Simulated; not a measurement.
Method: DFT PBE, scalar-relativistic, plane waves, PAW. All cells share a 420 eV cutoff and Γ-centred k meshes spaced at most about 0.3 Å⁻¹ (about 0.25 or finer for metals, 2π included). No spin polarisation.

All energies are static (0 K, no zero-point motion).

Question: Which of these relaxed structures of Te2Pd3 is the lowest in energy?
A.

```xyz
5
Lattice="5.0330 0.0000 0.0000 -2.5165 4.3587 0.0000 0.0000 0.0000 5.2612" Properties=species:S:1:pos:R:3 pbc="T T T"
Te    0.0000    2.9058    2.6306
Te    2.5165    1.4529    2.6306
Pd    0.0000    0.0000    0.0000
Pd    0.0000    2.9058    0.0000
Pd    2.5165    1.4529    0.0000
```

B.

```xyz
5
Lattice="3.9835 0.0000 0.0000 0.0000 3.9835 0.0000 0.0000 0.0000 6.6269" Properties=species:S:1:pos:R:3 pbc="T T T"
Te    1.9917    0.0000    1.8627
Te    0.0000    1.9917    4.7642
Pd    0.0000    0.0000    0.0000
Pd    1.9917    0.0000    4.6279
Pd    0.0000    1.9917    1.9990
```

C.

```xyz
10
Lattice="6.1970 0.0000 0.0000 0.0000 6.1970 0.0000 0.0000 0.0000 6.1970" Properties=species:S:1:pos:R:3 pbc="T T T"
Te    1.5492    1.5492    1.5492
Te    1.5492    4.6477    4.6477
Te    4.6477    4.6477    1.5492
Te    4.6477    1.5492    4.6477
Pd    0.0000    3.0985    3.0985
Pd    0.0000    3.0985    0.0000
Pd    3.0985    0.0000    3.0985
Pd    0.0000    0.0000    3.0985
Pd    3.0985    0.0000    0.0000
Pd    3.0985    3.0985    0.0000
```

Answer: B. The next of these, C, lies 94 meV/atom higher. Forms: B P-4m2; C Pn-3m; A P6/mmm. Counting Te atoms around Pd (those within 1.25 times the shortest such distance or 1.15 times the sum of covalent radii, 1.27 where that leaves under three; the shortest distance is added where it exceeds 1.18 times the sum of covalent radii; a slash parts the counts of unlike sites): B has Pd 4/5; C has Pd 4; A has Pd 2/12 from 3.9 Å. A holds Te–Te nets (shortest 2.91 Å) (bonds between like non-metal atoms; other contacts aren't counted). All come from invented guesses. Shaken at random and relaxed again, B came back. The lowest form computed isn't among them: it has space group Cmcm (No. 63), 20.2 Å³/atom, is reached from a Materials Project cell and lies 58 meV/atom below the best shown.

These runs have no spin–orbit coupling, which can matter for Te. Cells without such a test can be saddle points. Some types were kept out of the candidates beforehand, so the set may lack a known form.
